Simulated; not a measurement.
A plane-wave DFT run (scalar-relativistic PAW potentials unless the input names others): input and command.

```yaml
crystal:
  lattice:
    - [5.5065736273, 0.0, 0.0]
    - [0.0, 5.5065736273, 0.0]
    - [0.0, 0.0, 5.5065736273]
  atoms:
    - { symbol: Rb, position: [0.5, 0.5, 0.0] }
    - { symbol: Rb, position: [0.0, 0.5, 0.5] }
    - { symbol: Rb, position: [0.5, 0.0, 0.5] }
    - { symbol: Au, position: [0.0, 0.0, 0.0] }
    - { symbol: O, position: [0.5, 0.5, 0.5] }
basis:
  ecutwfc: 500
kpoints:
  mp_grid: { grid: [8, 8, 8] }
hamiltonian:
  xc: r2scan
scf:
  occupations: { method: gaussian, width: 0.01 }
  convergence: { dr2_threshold: 1.0e-20 }
  max_iter: 100
output:
  forces: true
  eigenvalues: true
  stress: true
```

```bash
dft run input.yaml --threads 1 --pin off --max-ram 2560MiB --backend cpu --events-out ev --progress --plain --runs-dir out
```

Abridged log:
```
Basis set: ecut = 500 eV, 4169 PW (Γ), exchange–correlation on 180×180×180 points (64 copies of the dense FFT grid, shifted against one another)
Bands: 32, of which v1, the nominal top of the filled ones, is band 26 counted from 1 (25 counted from 0)
Symmetry: 48 space group operations
k-points: 35 of 512
SCF iter   1: F=—  HF=-23567.197273 eV  |F-HF|=—  |Δ(HF+E_count)|=         —  Δρ=9.05e-3  dr2=2.09e-1  dr2_τ=7.58e-2  ethr=1.77e-3  ⟨swp⟩=8.3  Hψ=5232  notcnv=0
SCF iter   2: F=—  HF=-23567.244274 eV  |F-HF|=—  |Δ(HF+E_count)|=   4.70e-2  Δρ=6.24e-3  dr2=3.47e-2  dr2_τ=1.34e-2  ethr=4.02e-4  ⟨swp⟩=2.5  Hψ=2261  notcnv=0  defer=59
SCF iter   3: F=—  HF=-23567.240517 eV  |F-HF|=—  |Δ(HF+E_count)|=   3.76e-3  Δρ=1.97e-3  dr2=7.50e-3  dr2_τ=5.82e-4  ethr=6.67e-5  ⟨swp⟩=2.3  Hψ=1891  notcnv=0  defer=24
automatic band count: iteration 3 solves 31 bands in place of 32: the levels show a gap, and the empty bands left out lie too high to hold charge; the band table lists the bands solved (type scf.n_extra_bands for more)
SCF iter   4: F=—  HF=-23567.239506 eV  |F-HF|=—  |Δ(HF+E_count)|=   1.01e-3  Δρ=9.91e-4  dr2=1.09e-3  dr2_τ=2.20e-4  ethr=1.44e-5  ⟨swp⟩=2.3  Hψ=1331  notcnv=0  defer=24
SCF iter   5: F=—  HF=-23567.239363 eV  |F-HF|=—  |Δ(HF+E_count)|=   1.42e-4  Δρ=2.61e-4  dr2=1.06e-4  dr2_τ=6.08e-6  ethr=2.09e-6  ⟨swp⟩=2.0  Hψ=2109  notcnv=0  defer=32
SCF iter   6: F=—  HF=-23567.239381 eV  |F-HF|=—  |Δ(HF+E_count)|=   1.77e-5  Δρ=1.02e-4  dr2=2.66e-5  dr2_τ=1.96e-6  ethr=2.04e-7  ⟨swp⟩=2.0  Hψ=1717  notcnv=0  defer=33
SCF iter   7: F=—  HF=-23567.239378 eV  |F-HF|=—  |Δ(HF+E_count)|=   3.05e-6  Δρ=9.16e-6  dr2=2.43e-7  dr2_τ=5.00e-8  ethr=5.11e-8  ⟨swp⟩=2.0  Hψ=1253  notcnv=0  defer=33
SCF iter   8: F=—  HF=-23567.239300 eV  |F-HF|=—  |Δ(HF+E_count)|=   7.80e-5  Δρ=5.09e-6  dr2=6.68e-8  dr2_τ=2.83e-9  ethr=4.67e-10  ⟨swp⟩=2.0  Hψ=1564  notcnv=0  defer=33
   ...
SCF iter  11: F=—  HF=-23567.239300 eV  |F-HF|=—  |Δ(HF+E_count)|=  1.46e-11  Δρ=2.71e-8  dr2=1.13e-12  dr2_τ=1.75e-13  ethr=3.34e-14 (applied; sched 1.00e-12)  ⟨swp⟩=2.0  Hψ=1803  notcnv=0  defer=33
SCF iter  12: F=—  HF=-23567.239300 eV  |F-HF|=—  |Δ(HF+E_count)|=  3.64e-12  Δρ=1.07e-8  dr2=2.02e-13  dr2_τ=1.84e-14  ethr=2.18e-15 (applied; sched 1.00e-12)  ⟨swp⟩=2.2  Hψ=1453  notcnv=0  defer=34
SCF iter  13: F=—  HF=-23567.239300 eV  |F-HF|=—  |Δ(HF+E_count)|=  1.09e-11  Δρ=3.89e-9  dr2=2.85e-14  dr2_τ=3.51e-15  ethr=3.89e-16 (applied; sched 1.00e-12)  ⟨swp⟩=2.0  Hψ=1915  notcnv=0  defer=34
SCF iter  14: F=—  HF=-23567.239300 eV  |F-HF|=—  |Δ(HF+E_count)|=  1.46e-11  Δρ=6.61e-10  dr2=7.40e-16  dr2_τ=8.47e-17  ethr=5.48e-17 (applied; sched 1.00e-12)  ⟨swp⟩=2.0  Hψ=1852  notcnv=0  defer=34
SCF iter  15: F=—  HF=-23567.239300 eV  |F-HF|=—  |Δ(HF+E_count)|=  3.64e-12  Δρ=1.41e-10  dr2=2.00e-17  dr2_τ=4.28e-18  ethr=1.42e-18 (applied; sched 1.00e-12)  ⟨swp⟩=2.0  Hψ=1733  notcnv=0  defer=34
SCF iter  16: F=—  HF=-23567.239300 eV  |F-HF|=—  |Δ(HF+E_count)|=    0.00e0  Δρ=1.66e-11  dr2=3.43e-19  dr2_τ=5.61e-20  ethr=9.19e-19 (applied; sched 1.00e-12)  ⟨swp⟩=1.0  Hψ=1051  notcnv=0  defer=34
SCF iter  17: F=—  HF=-23567.239300 eV  |F-HF|=—  |Δ(HF+E_count)|=  1.82e-11  Δρ=4.54e-12  dr2=3.19e-20  dr2_τ=3.61e-21  ethr=9.19e-19 (applied; sched 1.00e-12)  ⟨swp⟩=1.0  Hψ=1051  notcnv=0  defer=34
SCF iter  18: F=-23567.239300 eV  HF=-23567.239300 eV  |F-HF|=2.18e-11  |Δ(HF+E_count)|=  7.28e-12  Δρ=2.28e-12  dr2=8.27e-21  dr2_τ=6.83e-22  ethr=1.00e-12  ⟨swp⟩=5.9  Hψ=2044  notcnv=0
SCF 1 converged in 18 iterations: F = -23567.239300 eV  dr2 = 8.27e-21
SCF converged after 18 iterations
Free energy (F): -23567.239300 eV
Harris-Foulkes:  -23567.239300 eV  (|F-HF|=2.18e-11)
Internal energy: -23567.239300 eV  (E = F + TS)
E sigma→0 (E₀):  -23567.239300 eV
Fermi energy:    5.964239 eV
--- Forces (eV/Å), atoms counted from 1 ---
  atom   1  Rb     0.00000000     0.00000000     0.00000000
  atom   2  Rb     0.00000000     0.00000000     0.00000000
  atom   3  Rb     0.00000000     0.00000000     0.00000000
  atom   4  Au     0.00000000     0.00000000     0.00000000
  atom   5  O      0.00000000     0.00000000     0.00000000
--- Stress (GPa, compression-positive) ---
        0.025099       0.000000       0.000000
        0.000000       0.025099       0.000000
        0.000000       0.000000       0.025099
  P = ⅓ Tr σ = 0.0251 GPa (0.251 kbar)
```

One setting here is needlessly strict: a threshold far tighter than needed (scf.convergence.dr2_threshold: not typed → 1e-20). It leaves the result as it was and can only cost iterations: the run converged in 18 SCF iterations with an energy at zero smearing within 0.01 meV/atom of the reference's, pressure 0.03 GPa, largest force 0.000 eV/Å, gap on the mesh 0.29 eV. A reference run on usual settings, whose relaxation ended at this geometry, converged, and the end of its own relaxation has pressure 0.03 GPa, largest force 0.000 eV/Å, gap on the mesh 0.29 eV.

Time: 41 s on 1 thread of Arm Neoverse V2 (shared host), peak memory 0.86 GiB.